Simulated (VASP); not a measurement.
Crystal: YBRh3.

```
Y Rh B
1.0
     4.15309    0.00000    0.00000
     0.00000    4.15309    0.00000
     0.00000    0.00000    4.15309
Y Rh B
1 3 1
Direct
  0.00000 0.00000 0.00000
  0.00000 0.50000 0.50000
  0.50000 0.00000 0.50000
  0.50000 0.50000 0.00000
  0.50000 0.50000 0.50000
```

```yaml
Program: VASP 6.6.1
Task: relaxation of cell and atoms
Functional: PBE
Potentials_or_basis: VASP PAW PBE potentials, release 64 (Y_sv, Rh_pv, B)
Cutoff: 600 eV
k_mesh: 8 × 8 × 8
Occupations: fermi-dirac, width 0.1 eV
Spin: no spin polarisation
```

At the start: pressure 6.7 GPa; volume 14.33 Å³/atom.

How do energy, volume and symmetry change on relaxing?

Over 3 steps the energy falls by 10.0 meV/atom and the volume is 14.83 Å³/atom (+3.5 %); space group Pm-3m (No. 221, to 0.05 Å).

The path:
```csv
step,energy change (eV),largest force (eV/Å),pressure (GPa),volume (Å³)
1,0.0000,0.0000,6.74,71.63
2,0.0583,0.0000,-8.40,78.06
3,-0.0501,0.0000,-0.08,74.15
```

Final structure:
```yaml
crystal:
  lattice:
    - [4.20111, 0.00000, 0.00000]
    - [0.00000, 4.20111, 0.00000]
    - [0.00000, 0.00000, 4.20111]
  atoms:
    - { symbol: Y, position: [0.00000, 0.00000, 0.00000] }
    - { symbol: Rh, position: [0.00000, 0.50000, 0.50000] }
    - { symbol: Rh, position: [0.50000, 0.00000, 0.50000] }
    - { symbol: Rh, position: [0.50000, 0.50000, 0.00000] }
    - { symbol: B, position: [0.50000, 0.50000, 0.50000] }
```

The PBE cell relaxation behind this (5 atoms in its input) needed 3.2 min on one MPI rank of Intel Xeon 6975P-C (Granite Rapids). The command was `mpirun -np 1 vasp_std > vasp.out`. The host was shared with other jobs, which can slow a run.
